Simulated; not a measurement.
Crystal: NbRh.

```
Rh Nb
1.0
     4.51000    0.00000    0.00000
     0.00000    2.81300    0.00000
     0.00000    0.00000    4.80800
Rh Nb
2 2
Cartesian
  3.3825 1.4065 1.5770
  1.1275 1.4065 3.2310
  3.3825 0.0000 3.9329
  1.1275 0.0000 0.8751
```

- Program: an electronic-structure code
- Task: relaxation of cell and atoms
- Functional: PBEsol
- Dispersion: D4
- Potentials or basis: built-in PAW
- Cutoff: 420 eV (not typed: the program's choice for these potentials)
- k mesh: 6 × 9 × 6
- Occupations: fermi-dirac, width 0.05 eV
- Spin: no spin polarisation

At the start: volume 15.25 Å³/atom.

Q: Where does the relaxation end?

A: It ends after 6 steps and the volume is 15.20 Å³/atom (-0.3 %); space group Pmma (No. 51, to 0.05 Å).

The path:
```csv
step,energy change (eV),largest force (eV/Å),volume (Å³)
1,0.0000,0.6617,61.00
2,-0.0786,0.0560,60.94
3,-0.0794,0.0162,60.60
4,-0.0798,0.0042,60.81
5,-0.0798,0.0013,60.80
6,-0.0797,0.0013,60.80
```

Final structure:
```
CELL_PARAMETERS angstrom
4.50673 0.00000 0.00000
0.00000 2.78361 0.00000
0.00000 0.00000 4.84623
ATOMIC_POSITIONS crystal
Rh 0.75000 0.50000 0.31447
Rh 0.25000 0.50000 0.68553
Nb 0.75000 0.00000 0.80585
Nb 0.25000 0.00000 0.19415
```

Caveat: the plane-wave basis is chosen anew once the cell has moved, so the energies of steps on either side of that aren't comparable; pairwise dispersion overbinds metals, which lowers pressure and volume; the PAW data sets come from PBE, with cores solved anew for the run's functional, which leaves a small shift of forces and pressure.

Run time: the PBEsol+D4 cell relaxation behind this (4 atoms in its input) took 49 s of wall time on 2 threads of Intel Xeon Platinum 8488C (Sapphire Rapids), with a peak memory of 0.53 GiB. The command was `dft run input.yaml --threads 2 --pin off --max-ram 5632MiB --backend cpu --events-out ev --progress --plain --runs-dir out`. The host was shared, so the time is rough. The program was a development build.
